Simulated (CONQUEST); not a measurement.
**SnAu (Yuanjiangite) under changes of volume**

One of the cells (22.210 Å³/atom); the others are scaled copies at fixed shape and fractional positions:

```
Au Sn
1.0
     4.31400    0.00000    0.00000
     0.00000    5.51200    0.00000
     0.00000    0.00000    7.47207
Au Sn
4 4
Direct
  0.00000 0.50000 0.00000
  0.50000 0.50000 0.50000
  0.00000 0.00000 0.00000
  0.50000 0.00000 0.50000
  0.00000 0.75000 0.33333
  0.50000 0.75000 0.83333
  0.00000 0.25000 0.66667
  0.50000 0.25000 0.16667
```

* Program: CONQUEST 1.3
* Functional: PBE
* Potentials or basis: PseudoDojo NC PBE, DZP, grid of 48 × 60 × 72 points
* k mesh: 6 × 5 × 4
* Occupations: fermi-dirac, width 0.05 eV
* Spin: no spin polarisation

```csv
volume (Å³/atom),energy over the lowest point (meV/atom),pressure (GPa),largest force (eV/Å)
20.877,139.15,16.2,0.026
21.321,98.58,13.2,0.013
21.765,65.98,10.4,0.007
22.210,?,?,?
22.654,21.83,5.9,0.010
23.098,8.29,4.0,0.011
23.542,0.00,2.3,0.011
```

Question: What does the run at 22.210 Å³/atom give?

Answer: Energy over the lowest point 40.80 meV/atom; pressure 8.0 GPa; largest force 0.001 eV/Å.

Worked out: A Birch-Murnaghan fit of order 3 (a polynomial in V^(-2/3)) to the other rows has its minimum at 24.23 Å³/atom, just outside them, with B0 = V·E''(V) = 71 GPa and B' = 5.8 at fixed shape and positions, which overstates the stiffness. It gives 40.69 meV/atom at 22.210 Å³/atom, against the run's 40.80, and -dE/dV = 7.9 GPa, against 8.0.

Energies are extrapolated to zero smearing.

Caveats: the basis of atomic orbitals isn't converged, which shifts pressures, moduli and gaps.

Run times: 7 timed runs behind this (PBE equation of state) needed 71 to 79 s of wall time each (median 75 s), on one thread of AMD EPYC 9R45 (Zen 5). Launch command: `OMP_NUM_THREADS=1 Conquest`. The hosts were shared with other jobs, which can slow a run.
